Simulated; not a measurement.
A run of the program:

Contents of input.yaml:

```yaml
crystal:
  lattice:
    - [-1.8224689, 1.8224689, 4.44870618]
    - [1.8224689, -1.8224689, 4.44870618]
    - [1.8224689, 1.8224689, -4.44870618]
  atoms:
    - { symbol: Au, position: [0.33605799, 0.33605799, 0.0] }
    - { symbol: Au, position: [0.66394201, 0.66394201, 0.0] }
    - { symbol: Lu, position: [0.0, 0.0, 0.0] }
hamiltonian:
  xc: pbe
  pseudopotentials: { kind: paw }
kpoints:
  mp_grid: { grid: [10, 10, 10] }
scf:
  occupations: { method: fermi_dirac, width: 0.05 }
output:
  forces: true
  stress: true
  eigenvalues: true
```

Potentials or basis: built-in PAW.

The run is started by

```bash
$ dft run input.yaml --threads 2 --pin off --max-ram 5120MiB --backend cpu --events-out ev --progress --plain --runs-dir out
```

Hardware: 2 threads of Arm Neoverse V2, on a shared host.

Task: How long does it take, and how much memory?

Result: It took 6.4 s on 2 threads of Arm Neoverse V2 (shared host), peak memory 0.46 GiB. Counts: scf iterations 7, plane waves 1147, k points 102, bands 38.
